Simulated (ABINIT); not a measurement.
# HgS (Fm-3m) in ABINIT: settings compared, part 2 of 3

ABINIT 10.8.3 (patched build).

## (3) Equation of state, BP86

Input file run.abi:

```
# Datasets: one volume each
ndtset 7
getwfk -1
scalecart1 3*0.9795861087
scalecart2 3*0.9864848297
scalecart3 3*0.9932883884
scalecart4 3*1.0000000000
scalecart5 3*1.0066227096
scalecart6 3*1.0131594038
scalecart7 3*1.0196128224

# Pseudopotentials
pp_dirpath "./"
pseudos "Hg.GGA_PBE-JTH.xml, S.GGA_PBE-JTH.xml"

# Structure
acell 3.9467377124 3.9467377124 3.9467377124 Angstrom
rprim
     0.0000000000     0.7071067812     0.7071067812
     0.7071067812     0.0000000000     0.7071067812
     0.7071067812     0.7071067812     0.0000000000
ntypat 2
znucl 80 16
natom 2
typat 1 2
xred
     0.0000000000     0.0000000000     0.0000000000
     0.5000000000     0.5000000000     0.5000000000

# Plane-wave basis
ecut 20.0
pawecutdg 40.0

# k points
kptopt 1
ngkpt 8 8 8
nshiftk 1
shiftk 0.0 0.0 0.0

# Exchange and correlation
ixc -106132

# Bands and occupations
nband 13
occopt 3
tsmear 0.05 eV

# SCF cycle
nstep 100
tolvrs 1.0e-9

# Output
iomode 3
prtwf 1
prtden 0
prteig 0
prtebands 0
```

Potentials or basis: JTH PAW PBE v2.0.

The run is started by

```sh
> abinit run.abi > log 2>&1
```

run.abo:

```text
.Version 10.8.3 of ABINIT
 DATASET    1 : space group Fm -3 m (#225); Bravais cF (face-center cubic)
================================================================================
 Values of the parameters that define the memory need for DATASET  1.
     intxc =       0    ionmov =       0      iscf =      17    lmnmax =      18
     lnmax =       6     mgfft =      30  mpssoang =       3    mqgrid =    3001
     natom =       2  nloc_mem =       2    nspden =       1   nspinor =       1
    nsppol =       1      nsym =      48    n1xccc =       1    ntypat =       2
    occopt =       3   xclevel =       2
       mpw =        1203          nfft =       27000          nkpt =          29
 PAW method is used; the additional fine FFT grid is defined by:
   mgfftf=        45    nfftf =     91125
================================================================================
================================================================================
[... 71 lines left out ...]
 DATASET    7 : space group Fm -3 m (#225); Bravais cF (face-center cubic)
================================================================================
 Values of the parameters that define the memory need for DATASET  7.
     intxc =       0    ionmov =       0      iscf =      17    lmnmax =      18
     lnmax =       6     mgfft =      32  mpssoang =       3    mqgrid =    3001
     natom =       2  nloc_mem =       2    nspden =       1   nspinor =       1
    nsppol =       1      nsym =      48    n1xccc =       1    ntypat =       2
    occopt =       3   xclevel =       2
       mpw =        1349          nfft =       32768          nkpt =          29
 PAW method is used; the additional fine FFT grid is defined by:
   mgfftf=        45    nfftf =     91125
================================================================================
================================================================================

--------------------------------------------------------------------------------
------------- Echo of variables that govern the present computation ------------
--------------------------------------------------------------------------------
 -outvars: echo values of preprocessed input variables --------
            acell      7.4582533672E+00  7.4582533672E+00  7.4582533672E+00 Bohr
              amu      2.00590000E+02  3.20660000E+01
             ecut      2.00000000E+01 Hartree
           getwfk          -1
              ixc     -106132
           jdtset        1    2    3    4    5    6    7
         kptrlatt        8    0    0      0    8    0      0    0    8
[... 142 lines left out ...]
 Spheres core radius: rc_sph= 1.90380259
 Shapefunction is SIN type: shapef(r)=[sin(pi*r/rshp)/(pi*r/rshp)]**2
 Radius for shape functions =  1.40128485
 Compensation charge density is not taken into account in XC energy/potential

   8.28133943E+02                                ecore*ucvol(ha*bohr**3)
--------------------------------------------------------------------------------

[... 1254 lines left out ...]
-Cartesian components of stress tensor (GPa)         [Pressure= -3.2388E+00 GPa]
- sigma(1 1)=  3.23875826E+00  sigma(3 2)=  0.00000000E+00
- sigma(2 2)=  3.23875826E+00  sigma(3 1)=  0.00000000E+00
- sigma(3 3)=  3.23875826E+00  sigma(2 1)=  0.00000000E+00

== END DATASET(S) ==============================================================
================================================================================

 -outvars: echo values of variables after computation  --------
            acell      7.4582533672E+00  7.4582533672E+00  7.4582533672E+00 Bohr
           etotal1    -5.2598130751E+01
           etotal2    -5.2598960556E+01
           etotal3    -5.2599443919E+01
           etotal4    -5.2599629037E+01
           etotal5    -5.2599548868E+01
           etotal6    -5.2599228863E+01
           etotal7    -5.2598700483E+01
            fcart1    -0.0000000000E+00 -0.0000000000E+00 -0.0000000000E+00
                      -0.0000000000E+00 -0.0000000000E+00 -0.0000000000E+00
            fcart2    -0.0000000000E+00 -0.0000000000E+00 -0.0000000000E+00
                      -0.0000000000E+00 -0.0000000000E+00 -0.0000000000E+00
            fcart3    -0.0000000000E+00 -0.0000000000E+00 -0.0000000000E+00
                      -0.0000000000E+00 -0.0000000000E+00 -0.0000000000E+00
            fcart4    -0.0000000000E+00 -0.0000000000E+00 -0.0000000000E+00
                      -0.0000000000E+00 -0.0000000000E+00 -0.0000000000E+00
            fcart5    -0.0000000000E+00 -0.0000000000E+00 -0.0000000000E+00
                      -0.0000000000E+00 -0.0000000000E+00 -0.0000000000E+00
[... 38 lines left out ...]
                       0.0000000000E+00  0.0000000000E+00  0.0000000000E+00
           xangst1     0.0000000000E+00  0.0000000000E+00  0.0000000000E+00
                       2.7337946267E+00  2.7337946267E+00  2.7337946267E+00
           xangst2     0.0000000000E+00  0.0000000000E+00  0.0000000000E+00
                       2.7530473358E+00  2.7530473358E+00  2.7530473358E+00
           xangst3     0.0000000000E+00  0.0000000000E+00  0.0000000000E+00
                       2.7720344693E+00  2.7720344693E+00  2.7720344693E+00
           xangst4     0.0000000000E+00  0.0000000000E+00  0.0000000000E+00
                       2.7907650001E+00  2.7907650001E+00  2.7907650001E+00
           xangst5     0.0000000000E+00  0.0000000000E+00  0.0000000000E+00
                       2.8092474262E+00  2.8092474262E+00  2.8092474262E+00
           xangst6     0.0000000000E+00  0.0000000000E+00  0.0000000000E+00
                       2.8274898036E+00  2.8274898036E+00  2.8274898036E+00
           xangst7     0.0000000000E+00  0.0000000000E+00  0.0000000000E+00
                       2.8454997784E+00  2.8454997784E+00  2.8454997784E+00
             xred      0.0000000000E+00  0.0000000000E+00  0.0000000000E+00
                       5.0000000000E-01  5.0000000000E-01  5.0000000000E-01
 Calculation completed.
```

Run time: 3.9 min. Hardware: 1 thread of Arm Neoverse N1, shared host; peak memory 0.15 GiB.

Results:

```
Equilibrium volume                      : 21.81 Å³/atom
Bulk modulus                            : 66 GPa
Pressure derivative of the bulk modulus : 5.1
```

Energy against volume, from the lowest point:
```csv
volume (Å³/atom),energy (meV/atom)
20.431,20.39
20.866,9.10
21.301,2.52
21.736,0.00
22.170,1.09
22.605,5.44
23.040,12.63
```

Caveat: pressures at fixed basis lie under the slope of the energies; the PAW data sets were made with another functional, which shifts forces and pressure a little.

## (4) Equation of state, SOGGA

run.abi, as its differences from that of step 3:

```diff
@@ -16,7 +16,7 @@
 # Structure
-acell 3.9467377124 3.9467377124 3.9467377124 Angstrom
+acell 3*1.0 Angstrom
 rprim
-     0.0000000000     0.7071067812     0.7071067812
-     0.7071067812     0.0000000000     0.7071067812
-     0.7071067812     0.7071067812     0.0000000000
+     0.0000000000     2.7907650000     2.7907650000
+     2.7907650000     0.0000000000     2.7907650000
+     2.7907650000     2.7907650000     0.0000000000
 ntypat 2
@@ -40,3 +40,3 @@
 # Exchange and correlation
-ixc -106132
+ixc -150130
 
@@ -57 +57,2 @@
 prtebands 0
+enunit 1
```

Potentials or basis: JTH PAW PBE v2.0.

The run is started by

```sh
> abinit run.abi > log 2>&1
```

run.abo:

```text
.Version 10.8.3 of ABINIT
 DATASET    1 : space group Fm -3 m (#225); Bravais cF (face-center cubic)
================================================================================
 Values of the parameters that define the memory need for DATASET  1.
     intxc =       0    ionmov =       0      iscf =      17    lmnmax =      18
     lnmax =       6     mgfft =      30  mpssoang =       3    mqgrid =    3001
     natom =       2  nloc_mem =       2    nspden =       1   nspinor =       1
    nsppol =       1      nsym =      48    n1xccc =       1    ntypat =       2
    occopt =       3   xclevel =       2
       mpw =        1203          nfft =       27000          nkpt =          29
 PAW method is used; the additional fine FFT grid is defined by:
   mgfftf=        45    nfftf =     91125
================================================================================
================================================================================
[... 71 lines left out ...]
 DATASET    7 : space group Fm -3 m (#225); Bravais cF (face-center cubic)
================================================================================
 Values of the parameters that define the memory need for DATASET  7.
     intxc =       0    ionmov =       0      iscf =      17    lmnmax =      18
     lnmax =       6     mgfft =      32  mpssoang =       3    mqgrid =    3001
     natom =       2  nloc_mem =       2    nspden =       1   nspinor =       1
    nsppol =       1      nsym =      48    n1xccc =       1    ntypat =       2
    occopt =       3   xclevel =       2
       mpw =        1349          nfft =       32768          nkpt =          29
 PAW method is used; the additional fine FFT grid is defined by:
   mgfftf=        45    nfftf =     91125
================================================================================
================================================================================

--------------------------------------------------------------------------------
------------- Echo of variables that govern the present computation ------------
--------------------------------------------------------------------------------
 -outvars: echo values of preprocessed input variables --------
            acell      1.8897261259E+00  1.8897261259E+00  1.8897261259E+00 Bohr
              amu      2.00590000E+02  3.20660000E+01
             ecut      2.00000000E+01 Hartree
           enunit           1
           getwfk          -1
              ixc     -150130
           jdtset        1    2    3    4    5    6    7
[... 144 lines left out ...]
 Shapefunction is SIN type: shapef(r)=[sin(pi*r/rshp)/(pi*r/rshp)]**2
 Radius for shape functions =  1.40128485
 Compensation charge density is not taken into account in XC energy/potential

   8.28133943E+02                                ecore*ucvol(ha*bohr**3)
--------------------------------------------------------------------------------

[... 1246 lines left out ...]
-Cartesian components of stress tensor (GPa)         [Pressure= -8.7406E+00 GPa]
- sigma(1 1)=  8.74062688E+00  sigma(3 2)=  0.00000000E+00
- sigma(2 2)=  8.74062688E+00  sigma(3 1)=  0.00000000E+00
- sigma(3 3)=  8.74062688E+00  sigma(2 1)=  0.00000000E+00

== END DATASET(S) ==============================================================
================================================================================

 -outvars: echo values of variables after computation  --------
            acell      1.8897261259E+00  1.8897261259E+00  1.8897261259E+00 Bohr
           etotal1    -5.2493984850E+01
           etotal2    -5.2493446317E+01
           etotal3    -5.2492618247E+01
           etotal4    -5.2491544592E+01
           etotal5    -5.2490256257E+01
           etotal6    -5.2488775899E+01
           etotal7    -5.2487131522E+01
            fcart1    -0.0000000000E+00 -0.0000000000E+00 -0.0000000000E+00
                      -0.0000000000E+00 -0.0000000000E+00 -0.0000000000E+00
            fcart2    -0.0000000000E+00 -0.0000000000E+00 -0.0000000000E+00
                      -0.0000000000E+00 -0.0000000000E+00 -0.0000000000E+00
            fcart3    -0.0000000000E+00 -0.0000000000E+00 -0.0000000000E+00
                      -0.0000000000E+00 -0.0000000000E+00 -0.0000000000E+00
            fcart4    -0.0000000000E+00 -0.0000000000E+00 -0.0000000000E+00
                      -0.0000000000E+00 -0.0000000000E+00 -0.0000000000E+00
            fcart5    -0.0000000000E+00 -0.0000000000E+00 -0.0000000000E+00
                      -0.0000000000E+00 -0.0000000000E+00 -0.0000000000E+00
[... 38 lines left out ...]
                       0.0000000000E+00  0.0000000000E+00  0.0000000000E+00
           xangst1     0.0000000000E+00  0.0000000000E+00  0.0000000000E+00
                       2.7337946266E+00  2.7337946266E+00  2.7337946266E+00
           xangst2     0.0000000000E+00  0.0000000000E+00  0.0000000000E+00
                       2.7530473358E+00  2.7530473358E+00  2.7530473358E+00
           xangst3     0.0000000000E+00  0.0000000000E+00  0.0000000000E+00
                       2.7720344693E+00  2.7720344693E+00  2.7720344693E+00
           xangst4     0.0000000000E+00  0.0000000000E+00  0.0000000000E+00
                       2.7907650000E+00  2.7907650000E+00  2.7907650000E+00
           xangst5     0.0000000000E+00  0.0000000000E+00  0.0000000000E+00
                       2.8092474262E+00  2.8092474262E+00  2.8092474262E+00
           xangst6     0.0000000000E+00  0.0000000000E+00  0.0000000000E+00
                       2.8274898035E+00  2.8274898035E+00  2.8274898035E+00
           xangst7     0.0000000000E+00  0.0000000000E+00  0.0000000000E+00
                       2.8454997783E+00  2.8454997783E+00  2.8454997783E+00
             xred      0.0000000000E+00  0.0000000000E+00  0.0000000000E+00
                       5.0000000000E-01  5.0000000000E-01  5.0000000000E-01
 Calculation completed.
```

Run time: 5.6 min. Hardware: 1 thread of Arm Neoverse N1, shared host; peak memory 0.15 GiB.

What came out:

```
Equilibrium volume : 19.95 Å³/atom (rough: see the caveat)
Bulk modulus       : 87 GPa (rough)
```

Energy against volume, from the lowest point:
```tsv
volume (Å³/atom)	energy (meV/atom)
20.431	0.00
20.866	7.33
21.301	18.59
21.736	33.20
22.170	50.73
22.605	70.87
23.040	93.24
```

Caveat: pressures at fixed basis lie under the slope of the energies; the minimum lies near or beyond the end of the volumes run; the PAW data sets were made with another functional, which shifts forces and pressure a little. Spin-orbit coupling is left out, which matters for the levels of Hg.

(Continued in part 3 of 3.)
